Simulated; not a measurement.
# LaGe3Rh (I4mm): further runs, part 2 of 2

The steps go on from the part before.

## 4. Band structure, revPBE

input.yaml

```yaml
crystal:
  lattice:
    - [-2.2160949951, 2.2160949951, 5.0506525313]
    - [2.2160949951, -2.2160949951, 5.0506525313]
    - [2.2160949951, 2.2160949951, -5.0506525313]
  atoms:
    - { symbol: La, position: [0.57868442, 0.57868442, 0.0] }
    - { symbol: Rh, position: [0.23887923, 0.23887923, 0.0] }
    - { symbol: Ge, position: [0.00037862, 0.00037862, 0.0] }
    - { symbol: Ge, position: [0.84192515, 0.34192515, 0.5] }
    - { symbol: Ge, position: [0.34192515, 0.84192515, 0.5] }
hamiltonian:
  xc: revpbe
  pseudopotentials: { kind: paw }
kpoints:
  mp_grid: { grid: [9, 9, 9] }
  band_path:
    path:
      - [[0.0, 0.0, 0.0], [0.0, 0.0, 0.5], [-0.0962613099, 0.0962613099, 0.5], [-0.298130655, 0.298130655, 0.298130655], [0.0, 0.0, 0.0], [0.5, 0.5, -0.5], [0.298130655, 0.701869345, -0.298130655], [0.0, 0.5, 0.0], [0.25, 0.25, 0.25], [0.5, 0.5, -0.0962613099], [0.5, 0.5, -0.5]]
      - [[0.0, 0.0, 0.5], [0.25, 0.25, 0.25]]
    npoints: 14
scf:
  occupations: { method: fermi_dirac, width: 0.05 }
  n_extra_bands: 12
output:
  forces: true
  stress: true
  eigenvalues: true
  fatbands: true
```

Run with:

```sh
dft run input.yaml --threads 2 --pin off --max-ram 5632MiB --backend cpu --events-out ev --progress --plain --runs-dir out
```

Run time: 21 s. Hardware: 2 threads of Intel Xeon 6975P-C (Granite Rapids), shared host; peak memory 0.69 GiB.

The run converged. Its results:

| Quantity | Value |
| --- | --- |
| Free energy | -25566.0756 eV |
| Pressure | 3.6 GPa |
| Largest force | 0.090 eV/Å |
| Band gap on the k mesh | none (metal or under the smearing width) |

Forces on the atoms (eV/Å):
```
La   0.000  0.000  0.089
Rh   0.000  0.000 -0.090
Ge   0.000  0.000 -0.049
Ge   0.000  0.000  0.025
Ge   0.000  0.000  0.025
```

Stress tensor (GPa, compression positive):
```
3.61 0.00 0.00
0.00 3.61 0.00
0.00 0.00 3.70
```

Levels at the corners of the path, in eV from the Fermi level:
```tsv
point	band 32	band 33	band 34	band 35	band 36	band 37	band 38	band 39
Γ	-2.44	-1.50	-1.50	0.12	0.12	0.91	1.32	1.89
X	-2.71	-2.61	-1.84	-1.61	1.69	1.69	1.80	1.94
Y	-2.52	-2.18	-1.82	-1.34	1.54	1.70	1.76	1.89
S	-2.29	-1.87	-1.30	-0.34	0.69	1.46	1.75	1.78
Γ	-2.44	-1.50	-1.50	0.12	0.12	0.91	1.32	1.89
Z	-2.34	-2.14	-0.15	0.92	0.92	1.08	1.35	1.70
S1	-2.29	-1.87	-1.30	-0.34	0.69	1.46	1.75	1.78
N	-2.35	-1.95	-1.17	-0.49	0.21	1.25	1.71	1.77
P	-2.58	-2.18	-2.18	-1.60	1.28	1.73	1.73	1.94
Y1	-2.52	-2.18	-1.82	-1.34	1.54	1.70	1.76	1.89
Z	-2.34	-2.14	-0.15	0.92	0.92	1.08	1.35	1.70
X	-2.71	-2.61	-1.84	-1.61	1.69	1.69	1.80	1.94
P	-2.58	-2.18	-2.18	-1.60	1.28	1.73	1.73	1.94
```

Caveat: spin-orbit coupling is left out, which moves the levels of the heavy elements; the PAW data sets come from PBE, with cores solved anew for the run's functional, which leaves a small shift of forces and pressure.

## 5. Band structure, BLYP

Changes to input.yaml since step 4:

```diff
@@ -12,3 +12,3 @@
 hamiltonian:
-  xc: revpbe
+  xc: blyp
   pseudopotentials: { kind: paw }
@@ -28,2 +28,2 @@
   eigenvalues: true
-  fatbands: true
+  fatbands: false
```

Potentials or basis: built-in PAW.

Run with:

```sh
dft run input.yaml --threads 2 --pin off --max-ram 5632MiB --backend cpu --events-out ev --progress --plain --runs-dir out
```

Standard output:

```text
Warning: RAYON_NUM_THREADS=2 ignored (pool sized by the plan → 2); use --threads N
scf.n_extra_bands = 12 over 35 filled bands (N_el = 70.0): the run solves 47 bands
Engine: dft, x86_64-unknown-linux-gnu
Pseudopotentials: kind: paw
Pseudopotential: La, paw, valence charge 11, recommended cutoff 420 eV (normal), La.paw
Pseudopotential: Rh, paw, valence charge 17, recommended cutoff 420 eV (normal), Rh.paw
Pseudopotential: Ge, paw, valence charge 14, recommended cutoff 420 eV (normal), Ge.paw
Functional definition: BLYP
  parameter beta = 0.0042
  parameter a = 0.04918
  parameter b = 0.132
  parameter c = 0.2533
  parameter d = 0.349
  exchange = b88_x(beta = beta)
  correlation = lyp_c(a = a, b = b, c = c, d = d)
Crystal: 5 atoms, lattice volume = 99.217 Å³
Basis set: ecut = 420 eV, 1961 PW (Γ), exchange–correlation on 80×80×80 points (8 copies of the dense FFT grid, shifted against one another)
Bands: 47, of which v1, the nominal top of the filled ones, is band 35 counted from 1 (34 counted from 0)
Symmetry: 8 space group operations
Space group: I4mm (ITA 107), of the structure as read, at distance tolerance 4.6e-5 Å
k-points: 75 of 729 (time reversal used)
Non-local potential: La, projectors of the file, l = 0: 3, l = 1: 2, l = 2: 2, l = 3: 3
Non-local potential: Rh, projectors of the file, l = 0: 3, l = 1: 2, l = 2: 2, l = 3: 1
Non-local potential: Ge, projectors of the file, l = 0: 2, l = 1: 2, l = 2: 3, l = 3: 1
PAW form: soft (Blöchl's): semilocal exchange-correlation on the pseudo side does not see the compensation charge
PAW frozen core: La, regenerated for the run's functional, and the local potential with it (the file was generated under x = pbe(κ = 0.804, μ = 0.2195149727645171), c = pbe(β = 0.06672455060314922))
PAW frozen core: Rh, regenerated for the run's functional, and the local potential with it (the file was generated under x = pbe(κ = 0.804, μ = 0.2195149727645171), c = pbe(β = 0.06672455060314922))
PAW frozen core: Ge, regenerated for the run's functional, and the local potential with it (the file was generated under x = pbe(κ = 0.804, μ = 0.2195149727645171), c = pbe(β = 0.06672455060314922))
PAW one-centre angular grid: La, 590 points (default); XC on 64 Gauss nodes
PAW one-centre angular grid: Rh, 590 points (default); XC on 64 Gauss nodes
PAW one-centre angular grid: Ge, 590 points (default); XC on 64 Gauss nodes
Initial density: superposition of atomic densities (neutral atoms: chi_scale 0, normalization atom), corrected by the library's trained network
Initial wavefunctions: pseudopotential atomic-orbital guess
Functional: x = b88, c = lyp
SCF iter   1: F=—  HF=-25604.778462 eV  |F-HF|=—  |Δ(HF+E_count)|=         —  Δρ=9.86e-3  dr2=1.25e-1  ethr=1.77e-3  ⟨swp⟩=5.9  Hψ=11935  notcnv=0  defer=35
preconditioner: auto → Kerker (q_TF=auto, 2.574 Å⁻¹)  [metal: Δε(μ)=0.046 eV  Ē_g=17.742 eV  σ=0.050 eV  W_gap=0.23  n_scr=32 (ndim 8)  ℏωp=28.9 eV  f_vac=0.000  D(μ)=1.68/eV (n_scr^D=10)]
SCF iter   2: F=—  HF=-25604.763686 eV  |F-HF|=—  |Δ(HF+E_count)|=   1.48e-2  Δρ=5.46e-3  dr2=4.12e-2  ethr=1.79e-4  ⟨swp⟩=2.0  Hψ=4928  notcnv=0  defer=153
SCF iter   3: F=—  HF=-25604.755735 eV  |F-HF|=—  |Δ(HF+E_count)|=   7.95e-3  Δρ=1.28e-3  dr2=2.79e-3  ethr=5.88e-5  ⟨swp⟩=2.0  Hψ=5001  notcnv=0  defer=153
SCF iter   4: F=—  HF=-25604.755416 eV  |F-HF|=—  |Δ(HF+E_count)|=   3.19e-4  Δρ=3.86e-4  dr2=1.54e-4  ethr=3.98e-6  ⟨swp⟩=2.0  Hψ=6105  notcnv=0  defer=153
SCF iter   5: F=—  HF=-25604.755438 eV  |F-HF|=—  |Δ(HF+E_count)|=   2.19e-5  Δρ=1.98e-4  dr2=4.07e-5  ethr=2.20e-7  ⟨swp⟩=2.0  Hψ=5754  notcnv=0  defer=153
SCF iter   6: F=—  HF=-25604.755437 eV  |F-HF|=—  |Δ(HF+E_count)|=   1.46e-6  Δρ=7.36e-5  dr2=8.52e-6  ethr=5.81e-8  ⟨swp⟩=2.8  Hψ=5895  notcnv=0  defer=153
SCF iter   7: F=—  HF=-25604.755441 eV  |F-HF|=—  |Δ(HF+E_count)|=   3.81e-6  Δρ=2.17e-5  dr2=6.93e-7  ethr=1.22e-8  ⟨swp⟩=2.0  Hψ=5392  notcnv=0  defer=153
SCF iter   8: F=-25604.755441 eV  HF=-25604.755441 eV  |F-HF|=2.17e-8  |Δ(HF+E_count)|=   6.13e-8  Δρ=4.68e-6  dr2=2.27e-8  ethr=1.43e-10  ⟨swp⟩=9.3  Hψ=16153  notcnv=0
SCF 1 converged in 8 iterations: F = -25604.755441 eV  dr2 = 2.27e-8
NSCF: frozen V_eff on 156 k-points
SCF converged after 8 iterations
Free energy (F): -25604.755441 eV
Harris-Foulkes:  -25604.755441 eV  (|F-HF|=2.17e-8)
Internal energy: -25604.741561 eV  (E = F + TS)
E sigma→0 (E₀):  -25604.748501 eV
Entropy (-TS):   -0.013879 eV (-2.776 meV/atom)
Fermi energy:    14.187844 eV
--- Per-component energies (eV) ---
  E_band       = -449.116679
  E_kinetic    = 1107.972740
  E_local      = -9535.406865  (includes V_loc(G=0)·N_el)
  E_nonlocal   = 1691.543499
  E_hartree    = 4082.181174
  E_xc         = -581.980548
  E_vxc        = -611.210641  (∫ρ·V_xc dr)
  E_paw        = -15135.846092  (= ΣΔE_a)
  E_vpaw       = -1266.372715  (= ΣTr[D̂ρ^β])
  E_aug_tail   = 0.001650  (compensation charges beyond the density's cutoff)
  E_ewald      = -7233.715045
  E_core_change = 0.507926  (= ΣΔE_core)
  E_smearing   = -0.013879  (= −TS)
  E_closure    = -0.000000  (closes the sum)
  Σ components = -25604.755441   (vs F -25604.755441, Δ=0.00e0)
--- Forces (eV/Å), atoms counted from 1 ---
  atom   1  La     0.00000000     0.00000000     0.11161983
  atom   2  Rh    -0.00000000     0.00000000    -0.15313281
  atom   3  Ge     0.00000000    -0.00000000    -0.04059925
  atom   4  Ge    -0.00000000     0.00000000     0.04101399
  atom   5  Ge     0.00000000    -0.00000000     0.04101399
  max |Σ_I F_I| component: 8.42e-5 eV/Å
--- Stress (GPa, compression-positive) ---
        8.351960       0.000000       0.000000
        0.000000       8.351960       0.000000
        0.000000       0.000000       7.892532
  P = ⅓ Tr σ = 8.1988 GPa (81.988 kbar)
--- Band table (eV; the first three rows and the last of 75) ---
  k-point 0: bands = ["-64.3067", "-32.2489", "-32.2489", "-32.2335", "-18.8181", "-10.5321", "-10.5242", "-10.4969", "-10.4969", "-10.4927", "-10.4205", "-10.4163", "-10.3991", "-10.3991", "-10.3990", "-10.3462", "-10.3206", "-10.3068", "-10.2935", "-10.2935", "-2.6111", "-2.4620", "-2.4620", "2.3278", "6.8709", "6.9265", "9.6506", "9.6506", "10.8519", "11.1382", "11.5799", "11.7458", "12.7117", "12.7117", "14.2908", "14.2908", "15.0939", "15.5792", "15.9446", "15.9488", "15.9488", "16.0660", "16.0831", "16.5342", "16.5342", "16.8403", "18.2527"]
  k-point 1: bands = ["-64.3067", "-32.2490", "-32.2490", "-32.2334", "-18.8158", "-10.5309", "-10.5182", "-10.4979", "-10.4950", "-10.4941", "-10.4267", "-10.4140", "-10.4033", "-10.3997", "-10.3971", "-10.3454", "-10.3208", "-10.3085", "-10.2939", "-10.2935", "-2.6056", "-2.4969", "-2.4839", "2.5354", "6.6032", "6.8668", "9.4398", "9.7888", "11.0563", "11.4500", "11.5408", "11.6665", "12.8435", "12.9138", "13.3299", "13.8488", "15.5202", "15.7246", "15.9228", "15.9286", "15.9655", "16.0798", "16.1033", "16.2554", "16.7497", "17.5787", "17.7895"]
  k-point 2: bands = ["-64.3067", "-32.2495", "-32.2495", "-32.2332", "-18.8101", "-10.5281", "-10.5040", "-10.5027", "-10.4945", "-10.4911", "-10.4427", "-10.4129", "-10.4072", "-10.3993", "-10.3941", "-10.3438", "-10.3198", "-10.3116", "-10.2959", "-10.2939", "-2.6040", "-2.5573", "-2.5391", "3.0951", "6.0076", "6.7237", "9.3098", "10.0883", "10.8425", "11.1209", "11.5695", "12.0730", "12.4533", "12.7832", "13.2182", "14.1540", "15.5926", "15.8167", "15.8771", "15.9514", "15.9966", "16.0819", "16.1770", "16.2587", "16.9005", "17.4052", "17.8402"]
  k-point 74: bands = ["-64.3067", "-32.2490", "-32.2489", "-32.2336", "-18.8157", "-10.5321", "-10.5210", "-10.4969", "-10.4966", "-10.4933", "-10.4237", "-10.4124", "-10.4009", "-10.4001", "-10.3990", "-10.3460", "-10.3201", "-10.3088", "-10.2934", "-10.2929", "-2.7203", "-2.5008", "-2.4655", "3.0828", "5.9260", "6.6337", "9.9779", "10.1419", "10.1891", "11.4928", "11.5030", "11.8439", "12.2801", "14.4302", "14.6976", "15.2102", "15.3823", "15.5416", "15.7449", "15.8917", "15.9934", "16.0098", "16.1778", "16.1828", "16.2308", "16.7668", "16.7971"]
```

Wall time 17 s (2 threads of Intel Xeon 6975P-C (Granite Rapids), shared host); peak memory 0.68 GiB.

What came out:

| Item | Value |
| --- | --- |
| Free energy | -25604.7554 eV |
| Pressure | 8.2 GPa |
| Largest force | 0.153 eV/Å |
| Band gap on the k mesh | none (metal or under the smearing width) |

Forces in eV/Å, atoms in the order of the input:
```
La   0.000  0.000  0.112
Rh   0.000  0.000 -0.153
Ge   0.000  0.000 -0.041
Ge   0.000  0.000  0.041
Ge   0.000  0.000  0.041
```

Levels at the corners of the path, in eV from the Fermi level:
| point | band 33 | band 34 | band 35 | band 36 | band 37 | band 38 |
| --- | --- | --- | --- | --- | --- | --- |
| Γ | -1.48 | -1.48 | 0.10 | 0.10 | 0.91 | 1.39 |
| X | -2.57 | -1.82 | -1.57 | 1.54 | 1.59 | 1.67 |
| Y | -2.15 | -1.80 | -1.30 | 1.47 | 1.56 | 1.64 |
| S | -1.84 | -1.28 | -0.33 | 0.71 | 1.40 | 1.63 |
| Γ | -1.48 | -1.48 | 0.10 | 0.10 | 0.91 | 1.39 |
| Z | -2.17 | -0.10 | 0.92 | 0.92 | 1.09 | 1.31 |
| S1 | -1.84 | -1.28 | -0.33 | 0.71 | 1.40 | 1.63 |
| N | -1.92 | -1.13 | -0.47 | 0.25 | 1.21 | 1.66 |
| P | -2.16 | -2.16 | -1.55 | 1.26 | 1.60 | 1.60 |
| Y1 | -2.15 | -1.80 | -1.30 | 1.47 | 1.56 | 1.64 |
| Z | -2.17 | -0.10 | 0.92 | 0.92 | 1.09 | 1.31 |
| X | -2.57 | -1.82 | -1.57 | 1.54 | 1.59 | 1.67 |
| P | -2.16 | -2.16 | -1.55 | 1.26 | 1.60 | 1.60 |

Caveat: spin-orbit coupling is left out, which moves the levels of the heavy elements; the PAW data sets come from PBE, with cores solved anew for the run's functional, which leaves a small shift of forces and pressure.

## 6. Summary

| level | spin | k mesh | gap on the mesh (eV) | pressure (GPa) | largest force (eV/Å) |
| --- | --- | --- | --- | --- | --- |
| PBEsol | SOC, no magnetisation | 7 × 7 × 7 | none | -2.5 | 0.06 |
| RPBE | off | 9 × 9 × 9 | none | 4.3 | 0.10 |
| revPBE | off | 9 × 9 × 9 | none | 3.6 | 0.09 |
| BLYP | off | 9 × 9 × 9 | none | 8.2 | 0.15 |

Alike in all rows: task band structure; potentials or basis built-in PAW; cell as given; cutoff (eV) 420; smearing fermi-dirac 0.05 eV.

Every run on the cell as given and a fine mesh finds a metal. The pressure there spans -2.5 GPa (PBEsol) to 8.2 GPa (BLYP); a positive pressure means that this level wants a larger cell, a negative one a smaller.

Caveats: the PAW data sets come from PBE, with cores solved anew for the run's functional, which leaves a small shift of forces and pressure; spin-orbit coupling is left out, which moves the levels of the heavy elements (some runs).

Total energies depend on the potentials used, so only differences within one code and one set of settings carry meaning.
